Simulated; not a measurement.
KRb2ScF6 (from a published structure), relaxed with r2SCAN: it is cubic, Fm-3m (No. 225); a = 9.020 Å in the conventional setting, 18.35 Å³ an atom. K has 6 F at 2.50 Å; Rb has 12 F at 3.20 Å; Sc has 6 F at 2.01 Å; F has 1 Sc at 2.01 Å and 1 K at 2.50 Å and 4 Rb at 3.20 Å. The primitive cell holds 10 atoms in 183.49 Å³. Computed at 0 K without zero-point motion; spin polarisation is off.

Computed values: HSE06 (4×4×4) gives a least gap of 8.68 eV, direct. In PBE's bands the lowest conduction level rises by 0.035 eV from Γ to the point 0.0697 1/Å along Γ–X; the direct gap at Γ is 6.64 eV. r2SCAN's ε∞ is 2.05.

Problem. What is the density?

Solution. The cell holds 1 K, 2 Rb, 1 Sc, 6 F: M = 1×39.098 + 2×85.468 + 1×44.956 + 6×18.998 = 368.98 u in V = 183.49 Å³. ρ = 1.66054 × M/V = 1.66054 × 368.98/183.49 = 3.339 g/cm³, for the static r2SCAN lattice.

Problem. At what wavelength does absorption set in by HSE06, excitons left aside?

Solution. λ = 1239.84 eV nm/E: 143 nm for the least gap. That lies in the ultraviolet, so by this gap the crystal is transparent to visible light.

Problem. Estimate the electron mass at Γ from the rise of PBE's conduction level.

Solution. A parabola gives m*/mₑ = (ħ²/2mₑ) k²/ΔE = 3.810 × 0.0697²/0.035 = 0.529. The band flattens away from Γ; with E(1 + E/E_g) = ħ²k²/2m* the mass at the edge is 0.529/(1 + 0.035/6.64) = 0.526 (1/E_g is only a rough value for the bending). It is PBE's mass, and a gap that is too small makes it too light.

Problem. What refractive index and reflectivity at normal incidence follow, below the gap and above the phonons?

Solution. n = √2.05 = 1.432; R = ((n − 1)/(n + 1))² = (0.432/2.432)² = 3.2 % a face.

Where an edge lies off the special points, it is a point of the mesh or the k point where a search put PBE's edge or least direct gap, reused for the other functionals, whose own edges may lie a little apart.

The meshes of the hybrids are coarse, so their gaps aren't converged to the digits shown.

Cost: 5 timed runs behind this (inputs of 10 atoms) took 6.3 s to 1.7 min of wall time each (median 15 s), on 2 threads of AMD EPYC 7R13 (Zen 3), plus one NVIDIA H100 GPU for one of the runs. Of these: PBE band structure, 6.3 s on 2 threads; PBE relaxation, 12 s on 2 threads; r2SCAN relaxation, 15 s on 2 threads; HSE06 single point, 1.7 min on one NVIDIA H100 GPU, with 2 threads. Each time covers all that its run computed. The hosts were shared, so the times are rough. The program was a development build.
